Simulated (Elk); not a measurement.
**Ge under changes of volume**

One of the cells (19.395 Å³/atom); the others are scaled copies at fixed shape and fractional positions:

```xyz
2
Lattice="-2.5124 2.6684 1.4465 2.5124 -2.6684 1.4465 2.5124 2.6684 -1.4465" Properties=species:S:1:pos:R:3 pbc="T T T"
Ge    0.0000    1.3342    0.1853
Ge    2.5124    1.3342    1.2612
```

This isn't the form of Ge at room conditions, which is diamond.

```yaml
Program: Elk 11.2.3 (patched build)
Functional: PBEsol
Potentials_or_basis: APW+lo converged
rgkmax: 10
k_mesh: 11 × 11 × 11
Occupations: fermi-dirac, width 0.05 eV
Spin: no spin polarisation
```

| volume (Å³/atom) | energy over the lowest point (meV/atom) | largest force (eV/Å) |
| --- | --- | --- |
| 17.874 | ? | ? |
| 18.254 | 0.00 | 0.053 |
| 18.634 | 0.58 | 0.056 |
| 19.395 | 12.27 | 0.060 |
| 19.775 | 22.54 | 0.060 |
| 20.155 | 35.31 | 0.060 |

Question: What does the run at 17.874 Å³/atom give?

Answer: Energy over the lowest point 3.52 meV/atom; largest force 0.049 eV/Å.

Worked out: A Birch-Murnaghan fit of order 3 (a polynomial in V^(-2/3)) to the other rows has its minimum at 18.39 Å³/atom with B0 = V·E''(V) = 81 GPa and B' = 5.1 at fixed shape and positions, which overstates the stiffness. It gives 3.55 meV/atom at 17.874 Å³/atom, against the run's 3.52.

Energies are extrapolated to zero smearing.

Caveats: forces at this basis size can be off by some per cent; some core charge leaks from the spheres.

Run times: 6 timed runs behind this (PBEsol equation of state; inputs of 2 atoms) took 4.1 to 4.5 min of wall time each (median 4.4 min), on 2 threads of Arm Neoverse V2. Launch command: `OMP_NUM_THREADS=2 elk`. The hosts were shared with other jobs.
